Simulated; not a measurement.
## ZrRu2, relaxation

input.yaml:

```yaml
crystal:
  lattice:
    - [5.08549928, 0.0, 0.0]
    - [-2.54274964, 4.40417493, 0.0]
    - [0.0, 0.0, 8.41713935]
  atoms:
    - { symbol: Zr, position: [0.3333, 0.6667, 0.058] }
    - { symbol: Zr, position: [0.6666, 0.3333, 0.558] }
    - { symbol: Zr, position: [0.3333, 0.6667, 0.442] }
    - { symbol: Zr, position: [0.6667, 0.3334, 0.942] }
    - { symbol: Ru, position: [0.833, 0.666, 0.25] }
    - { symbol: Ru, position: [0.167, 0.833, 0.75] }
    - { symbol: Ru, position: [0.334, 0.167, 0.25] }
    - { symbol: Ru, position: [0.167, 0.334, 0.75] }
    - { symbol: Ru, position: [0.833, 0.167, 0.25] }
    - { symbol: Ru, position: [0.666, 0.833, 0.75] }
    - { symbol: Ru, position: [0.0, 0.0, 0.0] }
    - { symbol: Ru, position: [0.0, 0.0, 0.5] }
  symmetry: { tolerance: 0.0003 }
kpoints:
  mp_grid: { grid: [6, 6, 4], shift: [0, 0, 0] }
magnetization:
  spin_polarized: false
scf:
  occupations: { method: cold, width: 0.1698 }
  lower_state_search: "off"
hamiltonian:
  pseudopotentials: { kind: paw }
  xc: r2scan
basis:
  ecutwfc: 500
  fft_grid_basis: typed
relax:
  max_steps: 40
  cell: { p_target: 0.0 }
  f_tol: 0.03
output:
  forces: true
  stress: true
  eigenvalues: true
  bader: true
  populations: true
  elf: true
  write_potential: true
  volumetric_format: npy
  dos:
    e_range: [-12, 8]
    de: 0.05
    projected: { site_lists: { Ru: [Ru], Zr: [Zr] } }
checkpoint:
  read: saved_state
```

Run with:

```bash
dft run input.yaml --threads 2 --pin off --max-ram 3584MiB --backend cpu --events-out ev --progress --plain --runs-dir out
```

Origin of the cell: a database entry, scaled a little.

The saved state is a converged single point of the same cell.

Steps («new basis» is an SCF on plane waves selected anew at the same cell):

```csv
step,ΔF (meV/atom),max force component (eV/Å),P (GPa),volume (Å³),SCF iterations,step was
1,0.0,1.056,10.46,188.52,8,accepted
2,23.1,1.548,-9.30,205.89,10,rejected
3,-38.2,0.424,-2.10,197.95,13,accepted
4,-41.2,0.068,0.43,195.87,7,accepted
5,-41.3,0.012,-0.01,196.19,7,accepted
6,-41.3,0.002,0.00,196.18,7,accepted
7,-41.8,0.002,0.02,196.18,8,new basis
```

Step 1, with forces in eV/Å:

```xyz
12
Lattice="5.086 0.000 0.000 -2.543 4.404 0.000 0.000 0.000 8.417" Properties=species:S:1:pos:R:3:forces:R:3 pbc="T T T" step=1
Zr    0.000    2.936    0.488    0.000    0.000    0.844
Zr    2.543    1.468    4.697    0.000    0.000    0.844
Zr    0.000    2.936    3.720    0.000    0.000   -0.844
Zr    2.543    1.468    7.929    0.000    0.000   -0.844
Ru    2.543    2.933    2.104    0.000   -1.056    0.000
Ru   -1.269    3.669    6.313    0.915   -0.528    0.000
Ru    1.274    0.735    2.104    0.915    0.528    0.000
Ru    0.000    1.471    6.313    0.000    1.056    0.000
Ru    3.812    0.735    2.104   -0.915    0.528    0.000
Ru    1.269    3.669    6.313   -0.915   -0.528    0.000
Ru    0.000    0.000    0.000    0.000    0.000    0.000
Ru    0.000    0.000    4.209    0.000    0.000    0.000
```

Step 3, with forces in eV/Å:

```xyz
12
Lattice="5.160 0.000 0.000 -2.580 4.469 0.000 0.000 0.000 8.584" Properties=species:S:1:pos:R:3:forces:R:3 pbc="T T T" step=3
Zr    0.000    2.979    0.573    0.000    0.000    0.049
Zr    2.580    1.490    4.865    0.000    0.000    0.049
Zr    0.000    2.979    3.719    0.000    0.000   -0.049
Zr    2.580    1.490    8.011    0.000    0.000   -0.049
Ru    2.580    2.952    2.146    0.000   -0.424    0.000
Ru   -1.266    3.710    6.438    0.367   -0.212    0.000
Ru    1.314    0.758    2.146    0.367    0.212    0.000
Ru    0.000    1.517    6.438    0.000    0.424    0.000
Ru    3.847    0.758    2.146   -0.367    0.212    0.000
Ru    1.266    3.710    6.438   -0.367   -0.212    0.000
Ru    0.000    0.000    0.000    0.000    0.000    0.000
Ru    0.000    0.000    4.292    0.000    0.000    0.000
```

Step 4, with forces in eV/Å:

```xyz
12
Lattice="5.130 0.000 0.000 -2.565 4.443 0.000 0.000 0.000 8.593" Properties=species:S:1:pos:R:3:forces:R:3 pbc="T T T" step=4
Zr    0.000    2.962    0.588    0.000    0.000   -0.044
Zr    2.565    1.481    4.884    0.000    0.000   -0.044
Zr    0.000    2.962    3.709    0.000    0.000    0.044
Zr    2.565    1.481    8.005    0.000    0.000    0.044
Ru    2.565    2.916    2.148    0.000    0.068    0.000
Ru   -1.243    3.680    6.445   -0.059    0.034    0.000
Ru    1.322    0.764    2.148   -0.059   -0.034    0.000
Ru    0.000    1.527    6.445    0.000   -0.068    0.000
Ru    3.808    0.764    2.148    0.059   -0.034    0.000
Ru    1.243    3.680    6.445    0.059    0.034    0.000
Ru    0.000    0.000    0.000    0.000    0.000    0.000
Ru    0.000    0.000    4.296    0.000    0.000    0.000
```

Step 7, with forces in eV/Å:

```xyz
12
Lattice="5.138 0.000 0.000 -2.569 4.449 0.000 0.000 0.000 8.582" Properties=species:S:1:pos:R:3:forces:R:3 pbc="T T T" step=7
Zr    0.000    2.966    0.582    0.000    0.000    0.001
Zr    2.569    1.483    4.873    0.000    0.000    0.001
Zr    0.000    2.966    3.709    0.000    0.000   -0.001
Zr    2.569    1.483    8.001    0.000    0.000   -0.001
Ru    2.569    2.922    2.146    0.000   -0.002    0.000
Ru   -1.246    3.686    6.437    0.002   -0.001    0.000
Ru    1.322    0.764    2.146    0.002    0.001    0.000
Ru    0.000    1.527    6.437    0.000    0.002    0.000
Ru    3.815    0.764    2.146   -0.002    0.001    0.000
Ru    1.246    3.686    6.437   -0.002   -0.001    0.000
Ru    0.000    0.000    0.000    0.000    0.000    0.000
Ru    0.000    0.000    4.291    0.000    0.000    0.000
```

- Free energy lowered by: 41.8 meV/atom
- Volume change: 4.06 %
- Final pressure: 0.02 GPa
- Relaxation steps listed: 7

Caveats: no moments, though an odd count or open d shells may carry them; the relaxation held the start's symmetry, so the end may be a saddle point; wide smearing.

Time: 2.2 min on 2 threads of Intel(R) Xeon(R) 6975P-C (Granite Rapids) (shared host), peak memory 1.3 GiB, from a saved density.
